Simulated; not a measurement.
SnAs, DFT, PBE, all-electron LAPW, scalar-relativistic, run on 1 thread of Intel(R) Xeon(R) Platinum 8559C (Emerald Rapids) on a shared host.

The cell is COD entry 9008723, as deposited and not checked against the literature; nothing was relaxed. It differs from other determinations.

Command: `dft run input.yaml --threads 1 --pin off --max-ram 2048MiB --backend cpu --events-out ev --progress --plain --runs-dir out`

```yaml
crystal:
  lattice:
    - [0.0, 2.8405, 2.8405]
    - [2.8405, 0.0, 2.8405]
    - [2.8405, 2.8405, 0.0]
  atoms:
    - { symbol: Sn, position: [0.0, 0.0, 0.0] }
    - { symbol: As, position: [0.5, 0.5, 0.5] }
kpoints:
  mp_grid: { grid: [11, 11, 11] }
scf:
  occupations: { method: fermi_dirac, width: 0.05 }
hamiltonian:
  xc: pbe
  pseudopotentials:
    kind: all_electron
    lapw: { basis_error: 0.0005, muffin_tin_radii: { Sn: 0.852, As: 0.852 } }
output:
  forces: true
  stress: true
  eigenvalues: true
```

(1) How large is the problem that the program sets up?

(2) About how long does it take, and how much memory does it use?

## Answers

(1) 56 irreducible k-points, 2445 plane waves at Γ, 38 bands.

(2) 50 s of wall time for 9 SCF iterations, with a peak of 0.99 GiB. Times on shared machines scatter by tens of per cent.
